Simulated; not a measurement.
Clean, relaxed (110) slab of InAs (F-43m (No. 216)), 4 planes, outer planes InAs (top) and InAs (bottom):

```yaml
crystal:
  lattice:
    - [4.30449, 0.00000, 0.00000]
    - [0.00000, 6.08747, 0.00000]
    - [0.00000, 0.00000, 23.45673]
  atoms:
    - { symbol: In, position: [0.50000, 0.50000, 0.36237] }
    - { symbol: As, position: [0.00000, 0.25000, 0.36237] }
    - { symbol: In, position: [0.00000, 0.00000, 0.45412] }
    - { symbol: As, position: [0.50000, 0.75000, 0.45412] }
    - { symbol: In, position: [0.50000, 0.50694, 0.55096] }
    - { symbol: As, position: [0.00000, 0.25896, 0.54561] }
    - { symbol: In, position: [0.00000, 0.93854, 0.61842] }
    - { symbol: As, position: [0.50000, 0.72539, 0.64829] }
```

Level of theory: DFT PBEsol, scalar-relativistic, plane waves, PAW. Plane waves to 420 eV, a k mesh through Γ of 7×5×1 on the computed 8-atom cell and Gaussian smearing (0.10 eV); no spin polarisation. The cell repeats along c with a dipole correction in the vacuum.

Each adsorbate, one a 1×1 cell of 26.2 Å², is relaxed from two or three sites of the top face, and its lowest end is kept. E_ads counts from the clean slab and the free, spin-polarised adsorbate; heights from the highest slab atom; Δp along +c.

```tsv
adsorbate	lowest E_ads (eV)	bonded neighbours	height (Å)	Δp (e·Å)
Cl	-2.57	1	1.35	-0.257
CO	-0.25	1	1.49	+0.092
```

(1) What do you expect for O?

Spin polarisation was left out, and a magnetic state may lie lower.

Answers

(1) E_ads = -4.02 eV, 1 bonded neighbour, height 1.03 Å, Δp = -0.170 e·Å. That is the strongest of the 3.

Wall times, where recorded: PBEsol cell relaxation (2 atoms), 39 s on one thread; PBEsol relaxation (8 runs, 2 to 10 atoms), 26 s to 8.1 min each on 1 to 4 threads; PBEsol single point (2 runs), 2.3 to 7.1 min each on 1 to 4 threads. They ran on various AMD EPYC and Intel Xeon processors (where recorded). Each time covers all that its run computed. Some hosts were shared, and the program was a development build.
